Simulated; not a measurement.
PtS2: the effect of functional

Crystal: PtS2.

```
Pt S
1.0
     3.61269    0.00000    0.00000
    -1.80635    3.12868    0.00000
     0.00000    0.00000    5.13763
Pt S
1 2
Direct
  0.00000 0.00000 0.00000
  0.66667 0.33333 0.77300
  0.33333 0.66667 0.22700
```

The cell isn't the ideal one: volume scaled by 1.06.

Alike in all runs:

```yaml
Program: an electronic-structure code
Task: single point
Potentials_or_basis: all-electron LAPW, scalar-relativistic
Basis_error_allowed: 0.002 eV/atom
k_mesh: 9 × 9 × 5
Occupations: fermi-dirac, width 0.05 eV
Spin: no spin polarisation
```

| functional | cutoff | gap on the mesh (eV) | pressure (GPa) | largest force (eV/Å) |
| --- | --- | --- | --- | --- |
| LDA | 262 eV (chosen from the basis error) | 0.85 | -4.7 | 0.01 |
| PBEsol | 262 eV (chosen from the basis error) | 0.90 | -2.2 | 0.13 |
| r2SCAN | 261 eV (chosen from the basis error) | ? | ? | ? |

Task: What does the run with functional r2SCAN give?

Result: gap on the mesh 1.12 eV; pressure 0.2 GPa; largest force 0.38 eV/Å.

Caveats: spin-orbit coupling is left out, which moves the levels of the heavy elements; an odd mesh through Γ misses points on the zone boundary, where band edges often lie.

Wall times with 3 atoms in the input: LDA single point, 13 s; PBEsol single point, 14 s; r2SCAN single point, 16 s. They ran on 2 threads of Arm Neoverse V2. This isn't a like-for-like benchmark. The hosts were shared with other jobs. The program was a development build.
